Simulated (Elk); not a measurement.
The geometry is COD entry 1524193, unchecked; take it as a test cell.

A run on DyCu: DFT, PBE, all-electron APW+lo, Dirac cores, scalar-relativistic bands (Elk 11.2.3 with local patches). The input:

```
tasks
  0

xctype
  20

rgkmax
  7.0

gmaxvr
  16.0

lmaxapw
  10

lmaxo
  7

lmaxi
  3

nrmtscf
  2.0

nempty
  8

epspot
  1e-06

epsengy
  1e-05

maxscl
  120

hmaxvr
  6.0

lradstp
  4

swidth
  0.01

reducebf
  0.5

spinpol
  .true.

tforce
  .false.

sppath
  './'

avec
  6.53845239121 0.00000000000 0.00000000000
  0.00000000000 6.53845239121 0.00000000000
  0.00000000000 0.00000000000 6.53845239121

atoms
  2
  'Dy.in'
  1
  0.500000000000 0.500000000000 0.500000000000   0.000 0.000 -0.500
  'Cu.in'
  1
  0.000000000000 0.000000000000 0.000000000000   0.000 0.000 0.000

ngridk
  8 8 8
```

Sphere radii set in the species files: Dy 2.80, Cu 2.40 bohr.

Total energy and RMS change of the potential by loop (first and last loops):

```json
{"loop": "1", "E (Ha)": "-13820.219723", "RMS ΔV (Ha)": "–"}
{"loop": "2", "E (Ha)": "-13822.268619", "RMS ΔV (Ha)": "2.81e+00"}
{"loop": "3", "E (Ha)": "-13820.235240", "RMS ΔV (Ha)": "2.78e+00"}
{"loop": "4", "E (Ha)": "-13813.177752", "RMS ΔV (Ha)": "2.34e+00"}
{"loop": "5", "E (Ha)": "-13844.879613", "RMS ΔV (Ha)": "1.01e+00"}
{"loop": "113", "E (Ha)": "-13823.120090", "RMS ΔV (Ha)": "2.56e-01"}
{"loop": "114", "E (Ha)": "-13822.723764", "RMS ΔV (Ha)": "1.67e-01"}
{"loop": "115", "E (Ha)": "-13822.584176", "RMS ΔV (Ha)": "1.19e-01"}
{"loop": "116", "E (Ha)": "-13823.175257", "RMS ΔV (Ha)": "1.82e-01"}
{"loop": "117", "E (Ha)": "-13823.153769", "RMS ΔV (Ha)": "1.63e-01"}
{"loop": "118", "E (Ha)": "-13824.109200", "RMS ΔV (Ha)": "1.84e-01"}
{"loop": "119", "E (Ha)": "-13824.219190", "RMS ΔV (Ha)": "1.54e-01"}
{"loop": "120", "E (Ha)": "-13823.695721", "RMS ΔV (Ha)": "–"}
```

Q: Can this result be used?

A: No. The loop stopped after 120 iterations without meeting its targets.

The Elk run behind this (2 atoms in its input) lasted 28 min of wall time on one thread (processor not recorded). Launch command: `OMP_NUM_THREADS=1 elk`.
